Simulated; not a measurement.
Input and command of a calculation (plane waves; scalar-relativistic PAW potentials unless the input names others):

```yaml
crystal:
  lattice:
    - [3.5231719672, 0.0, 0.0]
    - [0.0, 3.6100434593, 0.0]
    - [0.0, 0.0, 5.2109539929]
  atoms:
    - { symbol: Hf, position: [0.5, 0.5, 0.4980141737] }
    - { symbol: Hf, position: [0.0, 0.0, 0.0019858263] }
    - { symbol: O, position: [0.0, 0.5, 0.6973752512] }
    - { symbol: O, position: [0.5, 0.0, 0.8026247488] }
    - { symbol: O, position: [0.5, 0.0, 0.3046245502] }
    - { symbol: O, position: [0.0, 0.5, 0.1953754498] }
basis:
  ecutwfc: 500
kpoints:
  mp_grid: { grid: [6, 6, 6] }
hamiltonian:
  xc: r2scan
  hubbard: { sites: [{ species: O, l: f, u_eff: 4.0 }] }
scf:
  occupations: { method: gaussian, width: 0.02 }
  max_iter: 100
output:
  forces: true
  eigenvalues: true
  stress: true
```

```bash
dft run input.yaml --threads 1 --pin off --max-ram 2560MiB --backend cpu --events-out ev --progress --plain --runs-dir out
```

Problem. Will this input run?

Solution. The program refuses it, because of a U on a shell that isn't there (hamiltonian.hubbard: not typed → {"sites": [{"species": "O", "l": "f", "u_eff": 4.0}]}). Without that key it is accepted.

Abridged log:
```
Error: inconsistent input (hamiltonian.hubbard.sites[].l, hamiltonian.hubbard.sites[].shell): the file of O doesn't list 4f, and it can't be added: PBE doesn't bind the shell 4f of the free atom, whose level lies at +1.15 eV. Type an atom or ion with it (hamiltonian.pseudopotentials.projection_atoms), take another file or name another shell
```

Cost: 1 run of about 0.006 core-minutes, on Intel Xeon Platinum 8259CL (Skylake/Cascade Lake) (shared hosts).